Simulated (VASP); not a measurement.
Write the native input for VASP 6.6.1 that does the following.

```yaml
Task: single point
Functional: PBE
Potentials_or_basis: VASP PAW PBE potentials, release 64 (Ce, Al)
Cutoff: 520 eV
k_mesh: 7 × 7 × 7
Occupations: fermi-dirac, width 0.05 eV
Spin: collinear spin, ferromagnetic start
Starting_moments: "[1.0, 0.0] μB"
Further_INCAR_settings: ALGO = Normal; EDIFF = 1e-07; NBANDS = 18
```

The structure of CeAl lies in POSCAR:

```
CeAl
1.0
    3.6733590000      0.0000000000      0.0000000000
    0.0000000000      3.6733590000      0.0000000000
    0.0000000000      0.0000000000      3.6733590000
Ce Al
1 1
Direct
    0.4986320000      0.4984710000      0.4842060000
    0.0171370000      0.0009720000      0.0009110000
```

The cell comes from a database or a generator and needn't be the stable form of this composition.

The cell isn't the ideal one: atoms moved at random, drawn with an rms of 0.05 Å.

These files were run (other wordings do the same):

INCAR

```
PREC = Accurate ; ENCUT = 520
EDIFF = 1E-7 ; ISMEAR = -1
SIGMA = 0.05 ; LREAL = F
LASPH = T ; NELM = 150
ALGO = Normal ; ISIF = 2
LWAVE = F ; LCHARG = T
ISPIN = 2 ; MAGMOM = 1 0
LORBIT = 11 ; LMAXMIX = 6
GGA = PE ; LELF = T
LVHAR = T ; NBANDS = 18
```

KPOINTS

```
Automatic mesh
0
Gamma
  7 7 7
```

Potentials or basis: VASP PAW PBE potentials, release 64 (Ce, Al).

Launch:

```bash
$ cat potpaw_PBE.64/Ce/POTCAR potpaw_PBE.64/Al/POTCAR > POTCAR
$ mpirun -np 1 vasp_std > vasp.out
```

It gave:

```json
{"Pressure": "0.4 GPa", "Largest force": "0.346 eV/Å", "Band gap on the k mesh": "none (metal or under the smearing width)", "Net moment": "0.81 μB per cell", "Site moments": "Ce +0.68; Al +0.01 μB", "Valence electrons inside the program's atomic spheres": "Ce 9.69; Al 0.81"}
```

Caveat: the magnetic or orbital state may not be the lowest; spin-orbit coupling is left out, which moves the levels of the heavy elements; without U or exact exchange the f levels are misplaced, which can close gaps and shift moments and volumes.

Run time: 11 min on 1 thread of AMD EPYC 7R43 64-Core Processor (Zen 3), on a shared host, peak memory 0.34 GiB.
